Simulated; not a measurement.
# LiGaSi2O6 — 17O NMR of the central transition

Cell: an entry of the Crystallography Open Database (COD; perhaps a calculated or model structure), its atoms then relaxed with PBE in this cell.

```xyz
20
Lattice="4.8005 -4.4195 0.0000 4.8005 4.4195 0.0000 -1.8038 0.0000 4.7736" Properties=species:S:1:pos:R:3 pbc="T T T"
Li    4.3496   -2.2604    1.1934
Li    3.4477    2.2604    3.5802
Ga    4.3496    3.4676    1.1934
Ga    3.4477   -3.4676    3.5802
Si    2.4331    0.8041    1.2142
Si    6.2660    0.8041    1.1726
Si    5.3641   -0.8041    3.5594
Si    1.5313   -0.8041    3.6010
O     0.8684    0.7271    0.6756
O     7.8307    0.7271    1.7112
O     6.9288   -0.7271    4.0980
O    -0.0335   -0.7271    3.0624
O     2.9243    2.2622    1.6842
O     5.7748    2.2622    0.7026
O     4.8729   -2.2622    3.0893
O     2.0224   -2.2622    4.0710
O     3.4349    0.2523    0.0615
O     5.2643    0.2523    2.3253
O     4.3624   -0.2523    4.7121
O     2.5330   -0.2523    2.4482
```

Sites (sets of like atoms) are named by element and the number of their first atom in this list.

The numbers come from a DFT calculation (PBE, plane waves and PAW, scalar-relativistic, 420 eV cutoff, Γ-centred 3×3×4 k-points, Fermi–Dirac smearing 0.02 eV).

17O has I = 5/2 and Q = -25.58 mb (Pyykkö 2018); at 11.7 T its Larmor frequency is ν₀ = 67.6 MHz. Only the quadrupole interaction is simulated: positions count from each site's isotropic chemical shift, and J coupling is left out, as are shift anisotropy and dipolar coupling, which fast spinning averages.

(1) Simulate the second-order pattern (fast magic-angle spinning, Gaussian broadening 0.1 kHz) of site O17 (2 Si at 1.62–1.63 Å, angle 136°; also 2 Li at 2.90–2.98 Å, 1 Ga at 3.31 Å).

## Answers

(1) The calculation gives C_Q = -5.06 MHz and η = 0.34, so ν_Q = 0.759 MHz and the centre of gravity lies at -34.9 ppm (-2.36 kHz).

```
offset (kHz)  height
      -6.028       0
      -5.768       5
      -5.508       9
      -5.248       9
      -4.989       9
      -4.729      10
      -4.469      10
      -4.209      25
      -3.950      41
      -3.690      48
      -3.430      68
      -3.171     100
      -2.911      72
      -2.651      65
      -2.391      64
      -2.132      66
      -1.872      71
      -1.612      91
      -1.352      98
      -1.093      70
      -0.833      60
      -0.573      53
      -0.313      17
      -0.054       0
```

At O17 V_zz runs parallel to the line that joins its two neighbours (within 3°).

At this cell the PBE pressure is 6 GPa (principal stresses up to 11 GPa in size), so with PBE the cell would grow if it were relaxed.

Timing: the run behind this (20 atoms in its input) needed 21 s of wall time on 4 threads of Intel Xeon 6975P-C (Granite Rapids). Launch command: `dft run input.yaml --threads 4 --pin off --max-ram 8192MiB --backend cpu --events-out ev --progress --plain --runs-dir out`. The host was shared, so the time is rough. The program was a development build.
